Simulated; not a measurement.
The calculation used DFT PBE, scalar-relativistic, plane waves, PAW. Settings: cutoff 420 eV, Γ-centred meshes spaced at most about 0.3 Å⁻¹, and about 0.25 Å⁻¹ or finer for metals (2π included), Gaussian smearing. No spin polarisation.

Temperature and zero-point effects are left out.

Problem. Order these relaxed structures of SiRu2 by energy, lowest first, with the energy over the lowest of them.
A. Space group P-6m2 (No. 187), hexagonal, a = 2.829 Å, c = 6.107 Å. Si has 6 Ru at 2.41 Å and 6 Si at 2.83 Å; Ru is surrounded by 3 Si at 2.41 Å, 1 Ru at 2.56 Å and 6 Ru at 2.83 Å.
B. Space group F-43m (No. 216), cubic, a = 5.740 Å. Around Si lie 4 Ru at 2.49 Å and 6 Ru at 2.87 Å; Ru on its first site is surrounded by 4 Ru at 2.49 Å and 4 Si at 2.49 Å; Ru on its second site is surrounded by 4 Ru at 2.49 Å and 6 Si at 2.87 Å.

Solution. A (0 meV/atom), B (39 meV/atom). Counting Si atoms around Ru (those within 1.25 times the shortest such distance or 1.15 times the sum of covalent radii; a slash parts the counts of unlike sites): A has Ru 3; B has Ru 4/6. Both come from invented guesses. Shaken at random and relaxed again, B came back. The lowest form computed isn't among them: it has space group Pnma (No. 62), 13.3 Å³/atom, is reached from a Materials Project cell and lies 0.37 eV/atom below the best shown.

Cells without such a test can be saddle points. Some types were kept out of the candidates beforehand, so the set may lack a known form.
